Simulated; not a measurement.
## KIO₃: all-electron results

```yaml
crystal:
  lattice:
    - [3.16980, 1.83008, 2.64140]
    - [-3.16980, 1.83008, 2.64140]
    - [0.00000, -3.66017, 2.64140]
  atoms:
    - { symbol: K, position: [0.00930, 0.00930, 0.00930] }
    - { symbol: I, position: [0.50000, 0.50000, 0.50000] }
    - { symbol: O, position: [0.54420, 0.10720, 0.54420] }
    - { symbol: O, position: [0.54420, 0.54420, 0.10720] }
    - { symbol: O, position: [0.10720, 0.54420, 0.54420] }
```

Atom numbers follow the list: K1, I2, O3, O4, O5.

The geometry is COD entry 1533960, unchecked; take it as a test cell.

Spin–orbit coupling is left out, though it moves levels of the heavy atoms by tenths of an eV or more.

Methods: DFT, PBE, all-electron LAPW, scalar-relativistic; DFT, PBE, PAW with the program's default frozen-core files, scalar-relativistic.

For LAPW: a Γ-centred 5×5×5 k mesh, Fermi–Dirac smearing of 0.02 eV, basis error target 0.5 meV/atom, no spin polarisation. PAW takes a cutoff of 420 eV at this cell. The runs share mesh, smearing and spin set-up. Values come from LAPW unless marked.

| Property | Result |
| --- | --- |
| Pressure at this cell | 5.69 GPa |
| Band gap | 3.03 eV, direct at T (0.5, 0.5, 0.5) |
| Stress xx, yy, zz (compression positive) | 6.19, 6.19, 4.70 GPa |
| Largest force | 2.648 eV/Å on I2 |
| Löwdin charges (with 0.43 e of the cell spilling out of the atomic basis, so their sizes and signs hang on that basis) | K1 0.77, I2 2.44, O3 -0.93 e |
| Bader charges (from the PAW run) | K1 +0.88, I2 +2.62, O3 -1.17 e |
| Volume per atom | 124.1 bohr³ |

Timing: of two timed runs behind this (inputs of 5 atoms), the shorter needed 77 s of wall time and the longer 3.1 min, on 2 threads (processor not recorded). The program was a development build.
